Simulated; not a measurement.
# EuZnGe (P6_3/mmc): equation of state, part 2 of 4

Aim: the bulk modulus of EuZnGe (P6_3/mmc) from energies at several volumes around the relaxed one, with shape and atoms relaxed at each.

DFT PBE+U (U_eff = 6 eV on Eu 4f), scalar-relativistic, plane waves, PAW. Earlier steps stand in the parts before.

## Step 3: Scaling the volume by 1.020

Input file input.yaml:

```yaml
crystal:
  lattice:
    - [4.3725316664, 0.0, 0.0]
    - [-2.1862658332, 3.786723502, 0.0]
    - [0.0, 0.0, 8.9139142145]
  atoms:
    - { symbol: Eu, position: [0.0, 0.0, 0.5], spin: 7.66 }
    - { symbol: Eu, position: [0.0, 0.0, 0.0], spin: -7.66 }
    - { symbol: Zn, position: [0.6666666667, 0.3333333333, 0.7500002302] }
    - { symbol: Zn, position: [0.3333333333, 0.6666666667, 0.2499997698] }
    - { symbol: Ge, position: [0.6666666667, 0.3333333333, 0.2500000485] }
    - { symbol: Ge, position: [0.3333333333, 0.6666666667, 0.7499999515] }
basis:
  ecutwfc: 300
  ecutrho_ratio: 4
kpoints:
  mp_grid: { grid: [4, 4, 2] }
hamiltonian:
  xc: pbe
  hubbard:
    sites:
      - { species: Eu, l: f, u_eff: 6.0, starting_ns: start.occupation_matrices }
    ns_hold: { iters: 6 }
scf:
  occupations: { method: gaussian, width: 0.05 }
  lower_state_search: "off"
output:
  forces: true
  stress: true
  eigenvalues: true
  populations: true
magnetization:
  spin_polarized: true
relax:
  f_tol: 0.01
  max_steps: 40
  cell: { stress_tol: 0.1, fix: [volume] }
```

The open shells start from the occupation matrices of the run at the neighbouring geometry (file start.occupation_matrices).

The run is started by

```
> dft run input.yaml --threads 2 --pin off --max-ram 5120MiB --backend cpu --events-out ev --progress --plain --runs-dir out
```

Log:

```text
Warning: basis.ecutwfc = 300 eV is below the records' recommended 420 eV, and the density's cutoff is lower with it unless basis.ecutrho_ratio is high enough to keep the records' density cutoff: compare with a run at a higher cutoff
Warning: basis.ecutrho_ratio = 4 (ecutrho = 1200 eV) is below the records' recommended 1680 eV
Warning: RAYON_NUM_THREADS=2 ignored (pool sized by the plan → 2); use --threads N
Eu: projections on atomic orbitals take those of the free atom [Kr 4d10] 4f7 5s2 5p6 5d0 6s2, of charge +0.00 (hamiltonian.pseudopotentials.projection_atoms); the dataset's partial waves leave at most 1.0e-3 of an orbital's norm unspanned inside its sphere
Zn: projections on atomic orbitals take those of the free atom [Ar] 3d10 4s2, of charge +0.00 (hamiltonian.pseudopotentials.projection_atoms); the dataset's partial waves leave at most 6.8e-7 of an orbital's norm unspanned inside its sphere
Ge: projections on atomic orbitals take those of the free atom [Ar] 3d10 4s2 4p2, of charge +0.00 (hamiltonian.pseudopotentials.projection_atoms); the dataset's partial waves leave at most 1.2e-6 of an orbital's norm unspanned inside its sphere
hamiltonian.hubbard.sites[].starting_ns: atoms 0, 1 take their starting occupation matrices from start.occupation_matrices, whose run converged (SHA-256 )
Engine: dft, x86_64-unknown-linux-gnu
Pseudopotentials: kind: paw
Pseudopotential: Eu, paw, valence charge 17, recommended cutoff 420 eV (normal), Eu.paw
Pseudopotential: Zn, paw, valence charge 12, recommended cutoff 420 eV (normal), Zn.paw
Pseudopotential: Ge, paw, valence charge 14, recommended cutoff 420 eV (normal), Ge.paw
Functional definition: PBE
  parameter kappa = 0.804
  parameter beta = 0.06672455060314922
  exchange = pbe_x(kappa = kappa, mu = beta*pi^2/3)
  correlation = pbe_c(beta = beta)
Crystal: 6 atoms, lattice volume = 147.593 Å³
Basis set: ecut = 300 eV, 1729 PW (Γ), exchange–correlation on 50×50×108 points (8 copies of the dense FFT grid, shifted against one another)
Bands: 61, of which v1, the nominal top of the filled ones, is band 43 counted from 1 (42 counted from 0)
Symmetry: 12 space group operations
Space group: P-3m1 (ITA 164), of the structure as read, at distance tolerance 5.3e-5 Å
Magnetic group: BNS 194.269 (UNI 1499), of the structure as read, at distance tolerance 5.3e-5 Å
k-points: 8 of 32
Non-local potential: Eu, projectors of the file, l = 0: 3, l = 1: 2, l = 2: 2, l = 3: 3
Non-local potential: Zn, projectors of the file, l = 0: 2, l = 1: 2, l = 2: 3, l = 3: 1
Non-local potential: Ge, projectors of the file, l = 0: 2, l = 1: 2, l = 2: 3, l = 3: 1
PAW form: soft (Blöchl's): semilocal exchange-correlation on the pseudo side does not see the compensation charge
PAW one-centre angular grid: Eu, 590 points (default); XC on 64 Gauss nodes
PAW one-centre angular grid: Zn, 590 points (default); XC on 64 Gauss nodes
PAW one-centre angular grid: Ge, 590 points (default); XC on 64 Gauss nodes
Initial density: superposition of atomic densities (chi_scale 0.1, normalization cell)
Starting moments: Σ|m| = 15.32 μB on 2 of 6 sites
Starting magnetic order: altermagnet, g-wave, bulk spin-momentum locking; spin-degenerate planes through Γ normal to [0 0 1], [1 -1 0], [1 2 0], [2 1 0] of the run's lattice
Initial wavefunctions: pseudopotential atomic-orbital guess
Functional: x = pbe(κ = 0.804, μ = 0.2195149727645171), c = pbe(β = 0.06672455060314922)
SCF iter   1: F=—  HF=-32760.248795 eV  |F-HF|=—  |Δ(HF+E_count)|=         —  Δρ=2.00e-1 (↑2.00e-1 ↓2.00e-1)  dr2=8.38e0  dr2_m=5.22e1  M=0.000 μB ∫|m|=15.293 μB  β_m=1.00  ethr=3.10e-3  ⟨swp⟩=5.8  Hψ=3748  notcnv=0  defer=24
preconditioner: auto → Resta (q_TF=auto, 2.493 Å⁻¹)  ε∞=4.3  [insulator: Δε(μ)=0.083 eV  Ē_g=15.160 eV  σ=0.050 eV  W_gap=0.62  n_scr=36 (ndim 8)  ℏωp=27.7 eV  f_vac=0.000  D(μ)=2.32/eV (n_scr^D=10)  ε∞_Penn≈4.3]
spin=Collinear: Resta preconditioning applied to the charge; magnetization (m = ρ↑ − ρ↓) channel mixes plain (no charge-response kernel on spin).
SCF iter   2: F=—  HF=-32748.126379 eV  |F-HF|=—  |Δ(HF+E_count)|=    1.21e1  Δρ=3.22e-2 (↑3.22e-2 ↓3.22e-2)  dr2=1.79e0  dr2_m=9.96e-1  M=0.000 μB ∫|m|=14.777 μB  β_m=1.00  ethr=3.10e-3  ⟨swp⟩=3.0  Hψ=2582  notcnv=0  defer=202
SCF iter   3: F=—  HF=-32752.612324 eV  |F-HF|=—  |Δ(HF+E_count)|=    4.49e0  Δρ=9.45e-3 (↑9.45e-3 ↓9.45e-3)  dr2=3.96e-1  dr2_m=2.69e-2  M=0.000 μB ∫|m|=14.589 μB  β_m=1.00  ethr=2.08e-3  ⟨swp⟩=2.6  Hψ=1756  notcnv=0  defer=188
SCF iter   4: F=—  HF=-32757.157192 eV  |F-HF|=—  |Δ(HF+E_count)|=    4.54e0  Δρ=4.65e-3 (↑4.65e-3 ↓4.65e-3)  dr2=2.39e-2  dr2_m=2.12e-2  M=0.000 μB ∫|m|=14.513 μB  β_m=0.30  ethr=4.60e-4  ⟨swp⟩=3.0  Hψ=2004  notcnv=0  defer=188
SCF iter   5: F=—  HF=-32760.539238 eV  |F-HF|=—  |Δ(HF+E_count)|=    3.38e0  Δρ=3.61e-3 (↑3.61e-3 ↓3.61e-3)  dr2=2.64e-2  dr2_m=1.12e-2  M=0.000 μB ∫|m|=14.519 μB  β_m=1.00  ethr=2.78e-5  ⟨swp⟩=2.0  Hψ=1576  notcnv=0  defer=188
SCF iter   6: F=—  HF=-32761.825872 eV  |F-HF|=—  |Δ(HF+E_count)|=    1.29e0  Δρ=1.64e-3 (↑1.64e-3 ↓1.64e-3)  dr2=8.54e-3  dr2_m=1.63e-3  M=0.000 μB ∫|m|=14.503 μB  β_m=1.00  ethr=2.78e-5  ⟨swp⟩=2.0  Hψ=1924  notcnv=0  defer=188
SCF iter   7: F=—  HF=-32762.494458 eV  |F-HF|=—  |Δ(HF+E_count)|=   6.69e-1  Δρ=4.02e-3 (↑4.02e-3 ↓4.02e-3)  dr2=4.00e-2  dr2_m=1.08e-2  M=0.000 μB ∫|m|=14.482 μB  β_m=0.30  ethr=9.93e-6  ⟨swp⟩=2.8  Hψ=1636  notcnv=0  defer=188
Mixer restart at iter 7: flushing history
SCF iter   8: F=—  HF=-32762.737240 eV  |F-HF|=—  |Δ(HF+E_count)|=         —  Δρ=9.56e-4 (↑9.56e-4 ↓9.56e-4)  dr2=2.98e-4  dr2_m=1.16e-3  M=0.000 μB ∫|m|=14.503 μB  β_m=1.00  ethr=9.93e-6  ⟨swp⟩=2.0  Hψ=1914  notcnv=0  defer=188
SCF iter   9: F=—  HF=-32762.872415 eV  |F-HF|=—  |Δ(HF+E_count)|=   1.35e-1  Δρ=3.37e-4 (↑3.37e-4 ↓3.37e-4)  dr2=7.36e-5  dr2_m=1.27e-4  M=0.000 μB ∫|m|=14.509 μB  β_m=1.00  ethr=3.47e-7  ⟨swp⟩=2.0  Hψ=1474  notcnv=0  defer=188
SCF iter  10: F=—  HF=-32762.932732 eV  |F-HF|=—  |Δ(HF+E_count)|=   6.03e-2  Δρ=2.42e-4 (↑2.42e-4 ↓2.42e-4)  dr2=3.68e-5  dr2_m=6.79e-5  M=0.000 μB ∫|m|=14.511 μB  β_m=0.30  ethr=8.56e-8  ⟨swp⟩=2.1  Hψ=1476  notcnv=0  defer=188
Mixer restart at iter 10: flushing history
spin-set hold released at iteration 10 (settled: charge residual and site-moment steps within their bounds): the magnetisation degrees of freedom join the quasi-Newton model from the next iteration; the mixer history was flushed
SCF iter  11: F=—  HF=-32762.960940 eV  |F-HF|=—  |Δ(HF+E_count)|=   2.82e-2  Δρ=2.91e-4 (↑2.91e-4 ↓2.91e-4)  dr2=2.43e-5  dr2_m=1.07e-4  M=0.000 μB ∫|m|=14.510 μB  β_m=0.65  ethr=4.28e-8  ⟨swp⟩=2.1  Hψ=1476  notcnv=0  defer=188
SCF iter  12: F=—  HF=-32762.989365 eV  |F-HF|=—  |Δ(HF+E_count)|=   2.84e-2  Δρ=2.65e-4 (↑2.65e-4 ↓2.65e-4)  dr2=3.35e-5  dr2_m=8.58e-5  M=0.000 μB ∫|m|=14.510 μB  β_m=0.79  ethr=2.83e-8  ⟨swp⟩=3.1  Hψ=2162  notcnv=0  defer=188
SCF iter  13: F=—  HF=-32762.989396 eV  |F-HF|=—  |Δ(HF+E_count)|=   3.10e-5  Δρ=8.39e-5 (↑8.39e-5 ↓8.39e-5)  dr2=2.90e-5  dr2_m=1.63e-6  M=0.000 μB ∫|m|=14.512 μB  β_m=0.69  ethr=2.83e-8  ⟨swp⟩=2.0  Hψ=1474  notcnv=0  defer=188
SCF iter  14: F=—  HF=-32762.989384 eV  |F-HF|=—  |Δ(HF+E_count)|=   1.18e-5  Δρ=2.31e-5 (↑2.31e-5 ↓2.31e-5)  dr2=2.04e-7  dr2_m=6.86e-7  M=-0.000 μB ∫|m|=14.512 μB  β_m=0.77  ethr=2.83e-8  ⟨swp⟩=2.0  Hψ=1470  notcnv=0  defer=188
SCF iter  15: F=-32762.989385 eV  HF=-32762.989385 eV  |F-HF|=4.64e-8  |Δ(HF+E_count)|=   7.96e-7  Δρ=8.53e-6 (↑8.53e-6 ↓8.53e-6)  dr2=7.89e-8  dr2_m=7.81e-8  M=-0.000 μB ∫|m|=14.512 μB  ethr=1.16e-10  ⟨swp⟩=15.5  Hψ=5924  notcnv=0
SCF 1 converged in 15 iterations: F = -32762.989385 eV  dr2 = 7.89e-8
relax step   1: F+E_penalty+E_count = -32762.98938529 eV  Δ(F+E_penalty+E_count) = +0.000e0 eV  max|allowed force component| = 9.189e-7 eV/Å  Δτ_max = 0.0000 Å  P = -0.891 GPa  Ω = 147.593 Å³  fix = [volume]  reactions: volume -0.891 GPa  (15 SCF iters, dr2 threshold 1.00e-7 eV, accepted)
[... from here on, the SCF cycles and remarks between the steps are left out ...]
relax step   2: F+E_penalty+E_count = -32762.99011831 eV  Δ(F+E_penalty+E_count) = -7.330e-4 eV  max|allowed force component| = 3.447e-7 eV/Å  Δτ_max = 0.0000 Å  P = -0.852 GPa  Ω = 147.593 Å³  energy of the carried Pulay correction = +4.035e-4 eV  fix = [volume]  reactions: volume -0.852 GPa  (7 SCF iters, dr2 threshold 1.32e-7 eV, accepted)
relax step   3: F+E_penalty+E_count = -32763.00435759 eV  Δ(F+E_penalty+E_count) = -1.424e-2 eV  max|allowed force component| = 3.748e-7 eV/Å  Δτ_max = 0.0000 Å  P = -0.846 GPa  Ω = 147.593 Å³  fix = [volume]  reactions: volume -0.846 GPa  stress off target by 1.47e-1 GPa on what of the cell is left free  SCF on the basis re-selected at this cell (its energy is not comparable with the rows above)  (11 SCF iters)
relax step   4: F+E_penalty+E_count = -32763.00486477 eV  Δ(F+E_penalty+E_count) = -5.072e-4 eV  max|allowed force component| = 3.300e-7 eV/Å  Δτ_max = 0.0000 Å  P = -0.824 GPa  Ω = 147.593 Å³  energy of the carried Pulay correction = +3.658e-4 eV  fix = [volume]  reactions: volume -0.824 GPa  (7 SCF iters, dr2 threshold 5.41e-8 eV, accepted)
relax step   5: F+E_penalty+E_count = -32762.99461233 eV  Δ(F+E_penalty+E_count) = +1.025e-2 eV  max|allowed force component| = 3.257e-7 eV/Å  Δτ_max = 0.0000 Å  P = -0.803 GPa  Ω = 147.593 Å³  fix = [volume]  reactions: volume -0.803 GPa  stress off target by 1.06e-1 GPa on what of the cell is left free  SCF on the basis re-selected at this cell (its energy is not comparable with the rows above)  (10 SCF iters)
relax step   6: F+E_penalty+E_count = -32762.99484268 eV  Δ(F+E_penalty+E_count) = -2.303e-4 eV  max|allowed force component| = 3.230e-7 eV/Å  Δτ_max = 0.0000 Å  P = -0.788 GPa  Ω = 147.593 Å³  energy of the carried Pulay correction = +1.595e-4 eV  fix = [volume]  reactions: volume -0.788 GPa  (7 SCF iters, dr2 threshold 2.83e-8 eV, accepted)
relax step   7: F+E_penalty+E_count = -32763.00250094 eV  Δ(F+E_penalty+E_count) = -7.658e-3 eV  max|allowed force component| = 3.076e-7 eV/Å  Δτ_max = 0.0000 Å  P = -0.786 GPa  Ω = 147.593 Å³  fix = [volume]  reactions: volume -0.786 GPa  stress off target by 7.38e-2 GPa on what of the cell is left free  SCF on the basis re-selected at this cell (its energy is not comparable with the rows above)  (10 SCF iters)
basis re-selected at this cell: Δ(F+E_penalty+E_count) = -7.658e-3 eV, ΔP = +0.002 GPa vs the last step (what re-selecting the basis moved, of the pressure what is left beyond the Pulay correction that the steps carried, after the strain that the cell walked since its last selection, with what the two solves' SCF thresholds leave and, on support functions, any second-order correction that the steps lacked; it is no measure of the basis error at this ecutwfc). This SCF's stress stands 7.38e-2 GPa from its target on what of the cell is left free (relax.cell.stress_tol is 1.00e-1 GPa) and its largest allowed force component is 3.08e-7 eV/Å (relax.f_tol is 1.00e-2 eV/Å): within both
SCF converged after 10 iterations
Magnetization: -0.0000 μB (43.0000 up, 43.0000 down)
Absolute magnetization: 14.5201 μB (∫|ρ↑−ρ↓|, with the PAW one-centre terms)
Spin contamination: 7.1558 ħ² per cell (⟨S²⟩ above its minimum at these occupations)
Per-site moments (μB) at R_I (Å): [(6.968860385488853, 1.3902343723882462), (-6.968860784187726, 1.390234239364057), (-1.187772491792434e-7, 1.0385467696646253), (-1.1877724817840954e-7, 1.0385467696646253), (2.9001951348945342e-8, 1.0385467696646253), (2.9001950493486644e-8, 1.0385467696646253)]
Free energy (F): -32763.002501 eV
Harris-Foulkes:  -32763.002501 eV  (|F-HF|=1.71e-10)
Internal energy: -32762.999644 eV  (E = F + TS)
E sigma→0 (E₀):  -32763.001073 eV
Entropy (-TS):   -0.002857 eV (-0.476 meV/atom)
Fermi energy:    9.862470 eV
--- Per-component energies (eV) ---
  E_band       = -247.326090
  E_kinetic    = 1182.980670
  E_local      = -12137.985618  (includes V_loc(G=0)·N_el)
  E_nonlocal   = 3035.445460
  E_hartree    = 5123.680648
  E_xc         = -778.579984
  E_vxc        = -637.029301  (∫ρ·V_xc dr)
  E_hubbard    = 0.215630  (on-site DFT+U / exact-exchange correction)
  E_vhub       = -41.455810  (the Hubbard potential's part of the band-sum identity)
  E_paw        = -20487.393838  (= ΣΔE_a)
  E_vpaw       = -1896.626403  (= ΣTr[D̂ρ^β])
  E_aug_tail   = -0.016583  (compensation charges beyond the density's cutoff)
  E_ewald      = -8701.346030
  E_smearing   = -0.002857  (= −TS)
  E_closure    = 0.000000  (closes the sum)
  Σ components = -32763.002501   (vs F -32763.002501, Δ=0.00e0)
--- Specified on-site occupations, and those of the state reported ---
  electrons in the specified blocks: 13.9588 specified, 13.9624 found
  site 1 (l=f) ↓: largest change of an orbital's occupation 0.0005; electrons 6.9704 specified, 6.9725 found; spectral distance 0.0009
  site 0 (l=f) ↑: largest change of an orbital's occupation 0.0005; electrons 6.9704 specified, 6.9725 found; spectral distance 0.0009
  site 1 (l=f) ↑: largest change of an orbital's occupation 0.0001; electrons 0.0090 specified, 0.0086 found; spectral distance 0.0002
  site 0 (l=f) ↓: largest change of an orbital's occupation 0.0001; electrons 0.0090 specified, 0.0086 found; spectral distance 0.0002
--- Forces (eV/Å), atoms counted from 1 ---
  atom   1  Eu     0.00000000     0.00000000     0.00000000
  atom   2  Eu     0.00000000    -0.00000000     0.00000000
  atom   3  Zn     0.00000000     0.00000000    -0.00000020
  atom   4  Zn    -0.00000000    -0.00000000     0.00000020
  atom   5  Ge     0.00000000     0.00000000    -0.00000031
  atom   6  Ge     0.00000000    -0.00000000     0.00000031
  max |Σ_I F_I| component: 2.11e-30 eV/Å
--- Stress (GPa, compression-positive) ---
       -0.823189       0.000000      -0.000000
        0.000000      -0.823189       0.000000
       -0.000000       0.000000      -0.712435
  P = ⅓ Tr σ = -0.7863 GPa (-7.863 kbar)
--- Band table (eV; the first three rows and the last of 16) ---
  k-point 0 ↑: bands = ["-30.6850", "-27.5212", "-14.1966", "-14.1966", "-14.1923", "-14.1923", "-14.1632", "-14.1632", "-14.1623", "-14.1623", "-14.1589", "-14.1551", "-9.6002", "-9.4937", "-9.4937", "-7.2761", "-7.1070", "-7.1070", "0.1827", "0.7906", "2.2999", "2.2999", "2.3223", "2.3223", "2.4335", "2.4335", "2.4561", "2.4561", "2.4984", "2.6727", "6.1176", "7.5616", "7.5951", "7.6358", "7.6358", "7.7028", "7.7028", "7.7526", "9.4364", "9.4364", "9.5075", "10.2149", "10.4932", "10.4932", "10.7725", "10.9313", "11.6641", "11.6641", "12.4702", "12.4702", "13.9202", "14.1556", "14.1556", "14.2295", "14.2295", "14.5834", "15.0815", "15.0872", "15.0872", "16.5759", "17.0502"]
[... 3 lines left out ...]
Occupation matrices written to <dir>
--- Relaxed structure (4 steps of the walk, 4 accepted, 3 SCFs on fresh bases) ---
  F+E_penalty+E_count = -32763.00250094 eV   max|allowed force component| = 3.076e-7 eV/Å   (the final SCF, on the basis selected at the relaxed cell)
  cell:  # Å, volume = 147.5927 Å³
    - [4.3607655056850305, 0.0, -5.311663139930198e-35]
    - [-2.1803827528425153, 3.776533707870131, 3.7811653085767657e-19]
    - [-1.0828442919970026e-34, 8.900830275539899e-19, 8.962081924370159]
  atoms:
    - { symbol: Eu, position: [-2.407412430484045e-35, 0.0, 0.5] }
    - { symbol: Eu, position: [-1.4850830589801874e-35, -5.231602141938797e-36, -3.0932188061950663e-26] }
    - { symbol: Zn, position: [0.6666666666666665, 0.33333333333333326, 0.7500001406788669] }
    - { symbol: Zn, position: [0.33333333333333326, 0.6666666666666665, 0.24999985932113303] }
    - { symbol: Ge, position: [0.6666666666666665, 0.33333333333333326, 0.25000008655197553] }
    - { symbol: Ge, position: [0.33333333333333326, 0.6666666666666665, 0.7499999134480245] }
--- Löwdin populations: 6 sites ---
  site symbol       q [e]    m [muB]
     0     Eu     16.9820     7.2036
     1     Eu     16.9820    -7.2036
     2     Zn     10.7305    -0.0000
     3     Zn     10.7305    -0.0000
     4     Ge     15.0728    -0.0000
     5     Ge     15.0728    -0.0000
  spilling = 0.004994 (of n_electrons = 86.000000)
```

It took 15 s on 2 threads of AMD EPYC 9R45 (Zen 5), shared host; peak memory 0.55 GiB.

How the relaxation went:

```csv
step,energy from step 1 (meV/atom),largest force component (eV/Å),pressure (GPa),volume (Å³/atom)
1,0.0,0.000,-0.89,24.599
2,-0.1,0.000,-0.85,24.599
3,-2.5,0.000,-0.85,24.599
4,-2.6,0.000,-0.82,24.599
5,-0.9,0.000,-0.80,24.599
6,-0.9,0.000,-0.79,24.599
7,-2.2,0.000,-0.79,24.599
```

Step 1 is the start. Steps 3, 5 repeat a cell on a basis chosen anew, so the energy can jump there without a move. Step 7 repeats the geometry before it on a plane-wave basis chosen anew for the final cell, which shifts the energy by -1.3 meV/atom.

In short: volume 24.599 Å³/atom, pressure -0.79 GPa, a metal on this mesh, moments in the atoms' spheres Eu 6.97, -6.97 μB.

[end of part 2 of 4]
